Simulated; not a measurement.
Deforming ZrN

```
CELL_PARAMETERS angstrom
0.00000 2.28423 2.28423
2.28423 0.00000 2.28423
2.28423 2.28423 0.00000
ATOMIC_POSITIONS crystal
Zr 0.00000 0.00000 0.00000
N 0.50000 0.50000 0.50000
```

Atoms are numbered in the order listed.

Conventional cell: a = 4.568 Å, b = 4.568 Å, c = 4.568 Å, α = 90.00°, β = 90.00°, γ = 90.00°. Zr (atom 1) has 6 N at 2.28 Å as nearest neighbours. N (atom 2) is surrounded by 6 Zr at 2.28 Å.

The geometry is COD entry 4303945, unchecked; take it as a test cell.

Spin polarisation is left out, and whether a magnetic state lies lower isn't shown here.

Computed with an electronic-structure code, DFT, PBEsol, all-electron LAPW, scalar-relativistic.

Settings: a Γ-centred 9×9×9 k mesh, Fermi–Dirac smearing of 0.01 eV, basis error target 0.25 meV/atom, no spin polarisation.

The unchanged cell is at -2.78 GPa.

In a metal, stresses and small energies carry noise from the k mesh.

x, y and z are the Cartesian axes of the cell as listed; fractional coordinates follow a strain, and an engineering shear is twice the off-diagonal strain component.

**Question.** One change gave: energy change under 1 meV/atom; stress change (xx, yy, zz, yz, xz, xy) -0.01, -0.01, -0.01, -0.81, -0.81, -0.81 GPa, compression positive. Which change was it?
A. equal xy, yz and zx engineering shear strains of +1 %
B. equal xy, yz and zx engineering shear strains of -2 %
C. equal xy, yz and zx engineering shear strains of -1 %
D. equal xy, yz and zx engineering shear strains of +2 %
E. equal xy, yz and zx engineering shear strains of +3 %
F. equal xy, yz and zx engineering shear strains of -3 %

**Answer.** A. For equal xy, yz and zx engineering shear strains of -3 %: energy change +9 meV/atom; stress change (xx, yy, zz, yz, xz, xy) 0.06, 0.06, 0.06, 3.29, 3.29, 3.29 GPa, compression positive. For equal xy, yz and zx engineering shear strains of -1 %: energy change under 1 meV/atom; stress change (xx, yy, zz, yz, xz, xy) -0.01, -0.01, -0.01, 0.74, 0.74, 0.74 GPa, compression positive. For equal xy, yz and zx engineering shear strains of +2 %: energy change +4 meV/atom; stress change (xx, yy, zz, yz, xz, xy) 0.03, 0.03, 0.03, -2.08, -2.08, -2.08 GPa, compression positive. For equal xy, yz and zx engineering shear strains of -2 %: energy change +3 meV/atom; stress change (xx, yy, zz, yz, xz, xy) 0.00, 0.00, 0.00, 1.82, 1.82, 1.82 GPa, compression positive. For equal xy, yz and zx engineering shear strains of +3 %: energy change +10 meV/atom; stress change (xx, yy, zz, yz, xz, xy) 0.12, 0.12, 0.12, -3.68, -3.68, -3.68 GPa, compression positive.

Time and hardware: 7 timed runs behind this (inputs of 2 atoms) took 19 to 29 s of wall time each (median 25 s), on one thread of Arm Neoverse V1 or Arm Neoverse V2. Launch command: `dft run input.yaml --threads 1 --pin off --max-ram 3072MiB --backend cpu --events-out ev --progress --plain --runs-dir out`. The hosts were shared, so the times are rough. The program was a development build.
